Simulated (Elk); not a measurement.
An Elk run on LiAg with settings drawn from a wide range, so not all are converged; totals and levels move with the basis, and no second program has checked them. Computed with Elk 11.2.3 with local patches, DFT, AM05, all-electron APW+lo, Dirac cores, scalar-relativistic bands. Elk's input is in atomic units.

Command: `OMP_NUM_THREADS=1 elk` The run took about 56 s on 1 thread of a shared machine.

```
tasks
  0
  110
  115
  195

xctype
  30

rgkmax
  5.5

gmaxvr
  14

lmaxapw
  12

lmaxo
  8

lmaxi
  3

nrmtscf
  2.5

nempty
  4

epspot
  1e-06

epsengy
  0.0001

maxscl
  100

swidth
  0.004

stype
  3

lradstp
  2

mixtype
  3

hmaxvr
  6

nxlo
  2

tforce
  .true.

autolinengy
  .true.

sppath
  './'

avec
  5.98665236281 0.00000000000 0.00000000000
  0.00000000000 5.98665236281 0.00000000000
  0.00000000000 0.00000000000 5.98665236281

atoms
  2
  'Li.in'
  1
  0.000000000000 0.000000000000 0.000000000000   0.000 0.000 0.000
  'Ag.in'
  1
  0.500000000000 0.500000000000 0.500000000000   0.000 0.000 0.000

ngridk
  10 10 10
```

Muffin-tin radii in the species files: Ag 2.21, Li 1.53 bohr.

The geometry is COD entry 9008815, unchecked; take it as a test cell.

Question: What does the run give?

Answer: It converged; total energy -5320.0290 Ha, charge error 0.0000 e; sphere charges Li1 2.05, Ag2 44.93 e; gap none; 15 SCF iterations.
